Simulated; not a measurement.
BaAs2Rh2:

```
CELL_PARAMETERS angstrom
-2.03061 2.03061 6.53015
2.03061 -2.03061 6.53015
2.03061 2.03061 -6.53015
ATOMIC_POSITIONS crystal
Ba 0.00000 0.00000 0.00000
Rh 0.25000 0.75000 0.50000
Rh 0.75000 0.25000 0.50000
As 0.64524 0.64524 0.00000
As 0.35476 0.35476 0.00000
```

The cell is a database's computed one.

- Program: an electronic-structure code
- Task: relaxation of cell and atoms
- Functional: PBE
- Dispersion: D3(BJ)
- Potentials or basis: built-in PAW
- Cutoff: 420 eV (not typed: the program's choice for these potentials)
- k mesh: 9 × 9 × 9
- Occupations: fermi-dirac, width 0.05 eV
- Spin: no spin polarisation

At the start: volume 21.54 Å³/atom.

Problem. How do energy, volume and symmetry change on relaxing?

Solution. It ends after 6 steps and the volume is 20.75 Å³/atom (-3.7 %); space group I4/mmm (No. 139, to 0.05 Å).

The path:
```csv
step,energy change (eV),largest force (eV/Å),volume (Å³)
1,0.0000,0.3438,107.71
2,-0.0283,0.2817,101.60
3,-0.0455,0.0064,103.98
4,-0.0458,0.0021,103.77
5,-0.0458,0.0004,103.74
6,-0.0448,0.0002,103.74
```

Final structure:
```yaml
crystal:
  lattice:
    - [-2.01742, 2.01742, 6.37218]
    - [2.01742, -2.01742, 6.37218]
    - [2.01742, 2.01742, -6.37218]
  atoms:
    - { symbol: Ba, position: [0.00000, 0.00000, 0.00000] }
    - { symbol: Rh, position: [0.25000, 0.75000, 0.50000] }
    - { symbol: Rh, position: [0.75000, 0.25000, 0.50000] }
    - { symbol: As, position: [0.64097, 0.64097, 0.00000] }
    - { symbol: As, position: [0.35903, 0.35903, 0.00000] }
```

Caveat: the plane-wave basis is chosen anew once the cell has moved, so the energies of steps on either side of that aren't comparable.

Timing: the PBE+D3(BJ) cell relaxation behind this (5 atoms in its input) took 17 s of wall time on 2 threads of AMD EPYC 9R45 (Zen 5), with a peak memory of 0.67 GiB. Command: `dft run input.yaml --threads 2 --pin off --max-ram 5632MiB --backend cpu --events-out ev --progress --plain --runs-dir out`. The host was shared with other jobs. The program was a development build.
